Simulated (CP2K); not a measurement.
# ZnGeAs2 (I-42d) in CP2K: reference runs

Aim: a first look at ZnGeAs2 with PBE, on the cell as given and on a disturbed one.

Program: CP2K 2026.2. These are calculated values, not measurements. Logs are shortened: lines on timing, memory, paths and dates and some standing lists are left out, and cuts for length are marked.

**What was measured.**

From a printed reference work, textbook, for a bulk crystal of ZnGeAs2 at 300 K: band gap 1.15 eV.

The runs below are set against these values where they give the same quantity.

### Step 1. The structure

The structure is tetragonal, space group I-42d (No. 122). Conventional cell: a = 5.670 Å, b = 5.670 Å, c = 11.150 Å, α = 90.00°, β = 90.00°, γ = 90.00°. As (site symmetry 2) has 2 Ge at 2.40 Å and 2 Zn at 2.49 Å as nearest neighbours. Around Ge (site symmetry -4) lie 4 As at 2.40 Å. Zn (site symmetry -4) is surrounded by 4 As at 2.49 Å.

### Step 2. Single point, PBE

zngeas2_scf.inp

```
&GLOBAL
  PROJECT zngeas2_scf
  RUN_TYPE ENERGY_FORCE
  PRINT_LEVEL LOW
&END GLOBAL
&FORCE_EVAL
  METHOD QS
  STRESS_TENSOR ANALYTICAL
  &DFT
    BASIS_SET_FILE_NAME BASIS_MOLOPT_UZH
    POTENTIAL_FILE_NAME POTENTIAL_UZH
    &MGRID
      CUTOFF 450
      REL_CUTOFF 60
      NGRIDS 4
    &END MGRID
    &QS
      METHOD GPW
      EPS_DEFAULT 1.0E-10
    &END QS
    &KPOINTS
      SCHEME MONKHORST-PACK 7 7 7
      GAMMA_CENTERED T
      SYMMETRY T
      SYMMETRY_BACKEND SPGLIB
    &END KPOINTS
    &SCF
      SCF_GUESS ATOMIC
      EPS_SCF 1.0E-6
      MAX_SCF 100
      ADDED_MOS 22
      CHOLESKY OFF
      EPS_EIGVAL 1.0E-7
      &DIAGONALIZATION ON
        ALGORITHM STANDARD
      &END DIAGONALIZATION
      &MIXING ON
        METHOD BROYDEN_MIXING
        ALPHA 0.4
        BETA 1.5
        NBUFFER 8
      &END MIXING
      &SMEAR ON
        METHOD FERMI_DIRAC
        ELECTRONIC_TEMPERATURE 580.23
      &END SMEAR
    &END SCF
    &XC
      &XC_FUNCTIONAL
        &GGA_X_PBE
        &END GGA_X_PBE
        &GGA_C_PBE
        &END GGA_C_PBE
      &END XC_FUNCTIONAL
    &END XC
    &PRINT
      &KPOINTS ON
      &END KPOINTS
      &MULLIKEN ON
      &END MULLIKEN
      &MO ON
        ENERGIES T
        OCCUPATION_NUMBERS T
        &EACH
          QS_SCF 0
        &END EACH
        ADD_LAST NUMERIC
      &END MO
      &LOWDIN ON
      &END LOWDIN
      &HIRSHFELD ON
        SHAPE_FUNCTION DENSITY
      &END HIRSHFELD
    &END PRINT
  &END DFT
  &SUBSYS
    &CELL
      ABC 6.8669552933 6.8669552933 6.8669552933
      ALPHA_BETA_GAMMA 131.2324250495 131.2324250490 71.4440636461
      PERIODIC XYZ
    &END CELL
    &COORD
      SCALED
      As  0.1390000000 0.6250000000 0.0140000000
      As  0.8750000000 0.8610000000 0.4860000000
      As  0.6110000000 0.1250000000 0.9860000000
      As  0.3750000000 0.3890000000 0.5140000000
      Ge  0.2500000000 0.7500000000 0.5000000000
      Ge  0.5000000000 0.5000000000 0.0000000000
      Zn  0.7500000000 0.2500000000 0.5000000000
      Zn  0.0000000000 0.0000000000 0.0000000000
    &END COORD
    &KIND As
      BASIS_SET TZVP-MOLOPT-PBE-GTH-q5
      POTENTIAL GTH-PBE-q5
    &END KIND
    &KIND Ge
      BASIS_SET TZVP-MOLOPT-PBE-GTH-q4
      POTENTIAL GTH-PBE-q4
    &END KIND
    &KIND Zn
      BASIS_SET TZVP-MOLOPT-PBE-GTH-q12
      POTENTIAL GTH-PBE-q12
    &END KIND
    &PRINT
      &ATOMIC_COORDINATES ON
      &END ATOMIC_COORDINATES
      &CELL ON
      &END CELL
      &SYMMETRY ON
      &END SYMMETRY
    &END PRINT
  &END SUBSYS
  &PRINT
    &FORCES ON
    &END FORCES
    &STRESS_TENSOR ON
    &END STRESS_TENSOR
  &END PRINT
&END FORCE_EVAL
```

Potentials or basis: POTENTIAL_UZH As GTH-PBE-q5, Ge GTH-PBE-q4, Zn GTH-PBE-q12; TZVP-MOLOPT-PBE-GTH basis.

On the command line:

```console
OMP_NUM_THREADS=1 mpirun -n 3 cp2k.psmp -i zngeas2_scf.inp -o zngeas2_scf.out
```

zngeas2_scf.out:

```text

 CP2K| version string:                                       CP2K version 2026.2
 CP2K| Input file name                                           zngeas2_scf.inp

 GLOBAL| Force Environment number                                              1
 GLOBAL| Basis set file name                                    BASIS_MOLOPT_UZH
 GLOBAL| Potential file name                                       POTENTIAL_UZH
 GLOBAL| MM Potential file name                                     MM_POTENTIAL
 GLOBAL| Coordinate file name                                      __STD_INPUT__
 GLOBAL| Method name                                                        CP2K
 GLOBAL| Project name                                                zngeas2_scf
 GLOBAL| Run type                                                   ENERGY_FORCE
 GLOBAL| FFT library                                                       FFTW3
 GLOBAL| Diagonalization library                                       ScaLAPACK
 GLOBAL| Cholesky decomposition library                                ScaLAPACK
 GLOBAL| DGEMM library                                                      BLAS
 GLOBAL| Direct generalized diagonalization requested                          F
 GLOBAL| Matrix multiplication library                                 ScaLAPACK
 GLOBAL| Global print level                                                  LOW
 GLOBAL| Total number of message passing processes                             3
 GLOBAL| Number of threads for this process                                    1
 GLOBAL| CPU model name                                 Intel(R) Xeon(R) 6975P-C

 CELL| Volume [angstrom^3]:                                           179.230117
 CELL| Vector a [angstrom]:       6.867     0.000     0.000   |a| =     6.866955
 CELL| Vector b [angstrom]:       2.185     6.510     0.000   |b| =     6.866955
 CELL| Vector c [angstrom]:      -4.526    -3.255     4.009   |c| =     6.866955
 CELL| Angle (b,c), alpha [degree]:                                   131.232425
 CELL| Angle (a,c), beta  [degree]:                                   131.232425
 CELL| Angle (a,b), gamma [degree]:                                    71.444064
 CELL| Numerically orthorhombic:                                              NO
 CELL| Periodicity                                                           XYZ

 CELL_REF| Volume [angstrom^3]:                                       179.230117
 CELL_REF| Vector a [angstrom     6.867     0.000     0.000   |a| =     6.866955
 CELL_REF| Vector b [angstrom     2.185     6.510     0.000   |b| =     6.866955
 CELL_REF| Vector c [angstrom    -4.526    -3.255     4.009   |c| =     6.866955
 CELL_REF| Angle (b,c), alpha [degree]:                               131.232425
 CELL_REF| Angle (a,c), beta  [degree]:                               131.232425
 CELL_REF| Angle (a,b), gamma [degree]:                                71.444064
 CELL_REF| Numerically orthorhombic:                                          NO
 CELL_REF| Periodicity                                                       XYZ
[... 9 lines left out ...]
 TOTAL NUMBERS AND MAXIMUM NUMBERS

[... 909 lines left out ...]
 MO| E(Fermi):            0.162102 a.u.          4.411027 eV

 [... the levels of further k-points ...]

 !-----------------------------------------------------------------------------!
                     Mulliken Population Analysis

 #  Atom  Element  Kind  Atomic population                           Net charge
       1     As       1          5.034625                             -0.034625
       2     As       1          5.034630                             -0.034630
       3     As       1          5.034635                             -0.034635
       4     As       1          5.034630                             -0.034630
       5     Ge       2          4.133556                             -0.133556
       6     Ge       2          4.133553                             -0.133553
       7     Zn       3         11.797194                              0.202806
       8     Zn       3         11.797176                              0.202824
 # Total charge                             52.000000                  0.000000

 !-----------------------------------------------------------------------------!

 !-----------------------------------------------------------------------------!
                           Hirshfeld Charges

  #Atom  Element  Kind  Ref Charge     Population                    Net charge
      1       As     1       5.000          5.118                        -0.118
      2       As     1       5.000          5.118                        -0.118
      3       As     1       5.000          5.118                        -0.118
      4       As     1       5.000          5.118                        -0.118
      5       Ge     2       4.000          3.938                         0.062
      6       Ge     2       4.000          3.938                         0.062
      7       Zn     3      12.000         11.826                         0.174
      8       Zn     3      12.000         11.826                         0.174

  Total Charge                                                           -0.000
 !-----------------------------------------------------------------------------!

 LOWDIN POPULATION ANALYSIS

 #  Atom  Element  Kind  Atomic population                           Net charge
       1     As       1          4.240367                              0.759633
       2     As       1          4.250238                              0.749762
       3     As       1          4.247292                              0.752708
       4     As       1          4.241923                              0.758077
       5     Ge       2          3.590514                              0.409486
       6     Ge       2          3.591333                              0.408667
       7     Zn       3         13.919692                             -1.919692
       8     Zn       3         13.918639                             -1.918639
 # Total charge                             52.000000                  0.000000

 ENERGY| Total FORCE_EVAL ( QS ) energy [hartree]           -154.277420153949066

 FORCES| Atomic forces [hartree/bohr]
 FORCES|   Atom     x               y               z               |f|
 FORCES|      1 -7.34719717E-03  1.02250420E-02 -1.25981390E-02   1.78113979E-02
 FORCES|      2 -7.35405226E-03  1.02200817E-02  1.25746909E-02   1.77948027E-02
 FORCES|      3  7.34795714E-03 -1.02244282E-02  1.25752041E-02   1.77951444E-02
 FORCES|      4  7.35554200E-03 -1.02191199E-02 -1.25981641E-02   1.78114611E-02
 FORCES|      5  3.34013762E-06 -1.98426165E-06  7.41080834E-07   3.95512508E-06
 FORCES|      6 -9.57429735E-07  3.95177708E-06  6.33643076E-07   4.11518132E-06
 FORCES|      7  2.07943848E-05  3.39933740E-06 -2.30151137E-05   3.12034836E-05
 FORCES|      8  3.53613898E-06  1.27614718E-05 -2.89827756E-05   3.18647253E-05
 FORCES| Sum     2.89629375E-05  1.97038650E-05 -9.70312917E-05
 FORCES| Total atomic force                                       1.03160873E-04

 STRESS| Analytical stress tensor [bar]
 STRESS|                        x                   y                   z
 STRESS|      x        4.31022110337E+04  -1.25696497868E+03  -4.38777411888E+02
 STRESS|      y       -1.25696497868E+03   4.39448639274E+04  -3.15566563753E+02
 STRESS|      z       -4.38777411888E+02  -3.15566563753E+02   4.46938086236E+04
 STRESS| 1/3 Trace                                             4.39136278616E+04
 STRESS| Determinant                                           8.45717572061E+13

 STRESS| Eigenvectors and eigenvalues of the analytical stress tensor [bar]
 STRESS|                        1                   2                   3
 STRESS| Eigenvalues   4.20858332175E+04   4.48058139867E+04   4.48492363806E+04
 STRESS|      x           0.794846795507     -0.163342952932     -0.584412227285
 STRESS|      y           0.571873896007     -0.120429401807      0.811453637768
 STRESS|      z           0.202925648301      0.979191420973      0.002311353233
```

Run time: 82 s. Hardware: 3 MPI ranks of Intel Xeon 6975P-C (Granite Rapids), shared host.

What came out:

```yaml
Free_energy: -4198.1021 eV
Pressure: 4.4 GPa
Largest_force: 0.916 eV/Å
Band_gap_on_the_k_mesh: 0.32 eV, direct
Mulliken_charges: As -0.03; Ge -0.13; Zn +0.20 e
Hirshfeld_charges: As -0.12; Ge +0.06; Zn +0.17 e
```

Forces in eV/Å, atoms in the order of the input:
```
As  -0.378  0.526 -0.648
As  -0.378  0.526  0.647
As   0.378 -0.526  0.647
As   0.378 -0.525 -0.648
Ge   0.000  0.000  0.000
Ge   0.000  0.000  0.000
Zn   0.001  0.000 -0.001
Zn   0.000  0.001 -0.001
```

Levels at points of the mesh, in eV from the valence-band top:
```csv
k point,band 23,band 24,band 25,band 26,band 27,band 28,band 29,band 30
"(0.00, 0.00, 0.00)",-2.38,-0.08,-0.08,0.00,0.32,1.32,1.66,3.01
```

Caveat: Mulliken charges move with the basis; the basis of atomic orbitals isn't converged, which shifts pressures, moduli and gaps.

### Step 3. Single point, PBE (atoms moved at random, drawn with an rms of 0.05 Å)

zngeas2_scf.inp: that of step 2 with these lines changed.

```diff
@@ -48,7 +48,3 @@
     &XC
-      &XC_FUNCTIONAL
-        &GGA_X_PBE
-        &END GGA_X_PBE
-        &GGA_C_PBE
-        &END GGA_C_PBE
+      &XC_FUNCTIONAL PBE
       &END XC_FUNCTIONAL
@@ -73,2 +69,11 @@
       &END HIRSHFELD
+      &E_DENSITY_CUBE ON
+        STRIDE 1
+      &END E_DENSITY_CUBE
+      &V_HARTREE_CUBE ON
+        STRIDE 1
+      &END V_HARTREE_CUBE
+      &ELF_CUBE ON
+        STRIDE 1
+      &END ELF_CUBE
     &END PRINT
@@ -77,4 +82,5 @@
     &CELL
-      ABC 6.8669552933 6.8669552933 6.8669552933
-      ALPHA_BETA_GAMMA 131.2324250495 131.2324250490 71.4440636461
+      A 6.8669552933 0.0000000000 0.0000000000
+      B 2.1852734377 6.5099658219 0.0000000000
+      C -4.5261143655 -3.2549829110 4.0092954493
       PERIODIC XYZ
@@ -83,10 +89,10 @@
       SCALED
-      As  0.1390000000 0.6250000000 0.0140000000
-      As  0.8750000000 0.8610000000 0.4860000000
-      As  0.6110000000 0.1250000000 0.9860000000
-      As  0.3750000000 0.3890000000 0.5140000000
-      Ge  0.2500000000 0.7500000000 0.5000000000
-      Ge  0.5000000000 0.5000000000 0.0000000000
-      Zn  0.7500000000 0.2500000000 0.5000000000
-      Zn  0.0000000000 0.0000000000 0.0000000000
+      As  0.1425350000 0.6268910000 0.0108140000
+      As  0.8746240000 0.8676450000 0.4880060000
+      As  0.6043250000 0.1200880000 0.9827280000
+      As  0.3747690000 0.3928040000 0.5183720000
+      Ge  0.2467310000 0.7422840000 0.5002520000
+      Ge  0.5055870000 0.5013000000 -0.0002500000
+      Zn  0.7418970000 0.2412300000 0.4930590000
+      Zn  0.0094920000 0.0076500000 0.0113580000
     &END COORD
@@ -109,4 +115,2 @@
       &END CELL
-      &SYMMETRY ON
-      &END SYMMETRY
     &END PRINT
```

Potentials or basis: POTENTIAL_UZH As GTH-PBE-q5, Ge GTH-PBE-q4, Zn GTH-PBE-q12; TZVP-MOLOPT-PBE-GTH basis.

On the command line:

```console
OMP_NUM_THREADS=1 mpirun -n 3 cp2k.psmp -i zngeas2_scf.inp -o zngeas2_scf.out
```

zngeas2_scf.out:

```text

 CP2K| version string:                                       CP2K version 2026.2
 CP2K| Input file name                                           zngeas2_scf.inp

 GLOBAL| Force Environment number                                              1
 GLOBAL| Basis set file name                                    BASIS_MOLOPT_UZH
 GLOBAL| Potential file name                                       POTENTIAL_UZH
 GLOBAL| MM Potential file name                                     MM_POTENTIAL
 GLOBAL| Coordinate file name                                      __STD_INPUT__
 GLOBAL| Method name                                                        CP2K
 GLOBAL| Project name                                                zngeas2_scf
 GLOBAL| Run type                                                   ENERGY_FORCE
 GLOBAL| FFT library                                                       FFTW3
 GLOBAL| Diagonalization library                                       ScaLAPACK
 GLOBAL| Cholesky decomposition library                                ScaLAPACK
 GLOBAL| DGEMM library                                                      BLAS
 GLOBAL| Direct generalized diagonalization requested                          F
 GLOBAL| Matrix multiplication library                                 ScaLAPACK
 GLOBAL| Global print level                                                  LOW
 GLOBAL| Total number of message passing processes                             3
 GLOBAL| Number of threads for this process                                    1
 GLOBAL| CPU model name                                 Intel(R) Xeon(R) 6975P-C

 CELL| Volume [angstrom^3]:                                           179.230117
[... 978 lines left out ...]
       1     As       1          4.253983                              0.746017
       2     As       1          4.230695                              0.769305
       3     As       1          4.255997                              0.744003
       4     As       1          4.237906                              0.762094
       5     Ge       2          3.591064                              0.408936
       6     Ge       2          3.594186                              0.405814
       7     Zn       3         13.935336                             -1.935336
       8     Zn       3         13.900834                             -1.900834
 # Total charge                             52.000000                 -0.000000

               ----- ELF is computed on the real space grid -----

 ELF is written in Cube    file format to the file:

 zngeas2_scf-ELF_S1-1_0.cube

 ENERGY| Total FORCE_EVAL ( QS ) energy [hartree]           -154.272697076684324

 FORCES| Atomic forces [hartree/bohr]
 FORCES|   Atom     x               y               z               |f|
 FORCES|      1 -1.63982396E-02  2.98501945E-03 -8.27713075E-03   1.86097688E-02
 FORCES|      2 -9.29099738E-03  5.11318118E-04  1.34023125E-02   1.63158223E-02
 FORCES|      3  1.44678429E-02 -6.17788288E-03  1.40050441E-02   2.10624304E-02
 FORCES|      4  1.15671617E-02 -1.74782431E-02 -1.55158406E-02   2.60773757E-02
 FORCES|      5  1.07941601E-02  1.94700717E-02 -8.56149393E-03   2.38515568E-02
 FORCES|      6 -1.00806441E-02 -8.58649174E-03  6.15737391E-03   1.46034406E-02
 FORCES|      7  6.37422363E-03  1.00159019E-02  6.13459884E-03   1.33634696E-02
 FORCES|      8 -5.91809221E-03  1.52306602E-04 -5.30052987E-03   7.94623367E-03
 FORCES| Sum     1.51541504E-03  8.92000055E-04  2.04433412E-03
 FORCES| Total atomic force                                       2.69656241E-03

 STRESS| Analytical stress tensor [bar]
 STRESS|                        x                   y                   z
 STRESS|      x        4.00663345589E+04  -2.18190188225E+03   8.29814542167E+02
 STRESS|      y       -2.18190188225E+03   5.50423776385E+04   2.59118285150E+02
 STRESS|      z        8.29814542167E+02   2.59118285150E+02   4.28333537911E+04
 STRESS| 1/3 Trace                                             4.59806886628E+04
 STRESS| Determinant                                           9.42169322745E+13

 STRESS| Eigenvectors and eigenvalues of the analytical stress tensor [bar]
 STRESS|                        1                   2                   3
 STRESS| Eigenvalues   3.95318113446E+04   4.30549102152E+04   5.53553444287E+04
 STRESS|      x           0.957796455520      0.250671285984     -0.140676423667
 STRESS|      y           0.138938964209      0.024707190105      0.989992686327
 STRESS|      z          -0.251638458939      0.967756922548      0.011163549723
```

It took 2.2 min on 3 MPI ranks of Intel Xeon 6975P-C (Granite Rapids), shared host.

Results:

```yaml
Free_energy: -4197.9736 eV
Pressure: 4.6 GPa
Band_gap_on_the_k_mesh: 0.27 eV, direct
Mulliken_charges: As -0.04, -0.02, -0.05; Ge -0.14; Zn +0.19, +0.20 e
Hirshfeld_charges: As -0.13, -0.11; Ge +0.06; Zn +0.17, +0.18 e
```

Stress tensor (GPa, compression positive):
```
 4.01 -0.22  0.08
-0.22  5.50  0.03
 0.08  0.03  4.28
```

Levels at points of the mesh, in eV from the valence-band top:
```tsv
k point	band 22	band 23	band 24	band 25	band 26	band 27	band 28	band 29	band 30	band 31
(0.00, 0.00, 0.00)	-2.45	-2.40	-0.18	-0.06	0.00	0.27	1.29	1.61	2.90	3.04
```

Caveat: the forces don't sum to zero, a sign of grid noise; Mulliken charges move with the basis; the magnetic or orbital state may not be the lowest; an odd mesh through Γ misses points on the zone boundary, where band edges often lie; the basis of atomic orbitals isn't converged, which shifts pressures, moduli and gaps.

### Step 4. Comparison with measurements

Step 2. Against the measured gap of ZnGeAs2, 1.15 eV (300 K; a printed reference work, textbook), the calculated 0.32 eV is off by -0.83 eV. Spin-orbit coupling on As, Ge is left out. The value is that of PBE in an atomic basis (POTENTIAL_UZH As GTH-PBE-q5, Ge GTH-PBE-q4, Zn GTH-PBE-q12; TZVP-MOLOPT-PBE-GTH basis), whose error adds to the functional's,, without temperature or zero-point motion. Semilocal functionals fall short of measured gaps as a rule.
